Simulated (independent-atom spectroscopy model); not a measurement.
Calculated thin-foil intensities (RBEB ionisation, xraylib yields and rates) for an ideal detector. Only a fixed set of main lines is modelled (Kα, Kβ; from Sc Lℓ, Lη, Lα, Lβ1-4,6,15, Lγ1-3; from Gd Mα and Mβ, which are rough), and Siegbahn partners within 80 eV are merged at their weighted mean. Lines under 0.5 % are left out. Conditions: 60 keV beam, spectrum up to 20 keV.

**Question.** Which composition gives this spectrum?

```
energy (keV)  relative intensity
       2.010                27.9
       2.136                 1.2
       2.195                47.7
       2.281                25.3
       2.307               100.0
       2.464                 6.2
       8.722                 1.1
       9.899                 2.2
       9.989                19.5
      11.561                0.93
      11.824                 7.3
      11.923                 4.1
      11.992                 1.1
      13.830                 1.5
```

In this model the signal per atom, relative to the largest, is 0.585 for the peak at 2.010, 1.00 for the peak at 2.195, 0.599 for the peak at 2.307.

A. Hg₂P₄S₇
B. Hg₂PS₅
C. Hg₂PS₁₄
D. Hg₂P₂S₇

**Answer.** D. Assignments: 2.010 P Kα1,2, 2.136 P Kβ1,3, 2.195 Hg Mα1,2, 2.281 Hg Mβ, 2.307 S Kα1,2, 2.464 S Kβ1,3, 8.722 Hg Lℓ, 9.899 Hg Lα2, 9.989 Hg Lα1, 11.561 Hg Lβ4, 11.824 Hg Lβ1, 11.923 Hg Lβ2,15, 11.992 Hg Lβ3, 13.830 Hg Lγ1. Intensity over signal per atom gives P 27.9/0.585 ≈ 48, Hg 47.7/1.00 ≈ 48, S 100.0/0.599 ≈ 170, in the ratio 2 : 2 : 7.
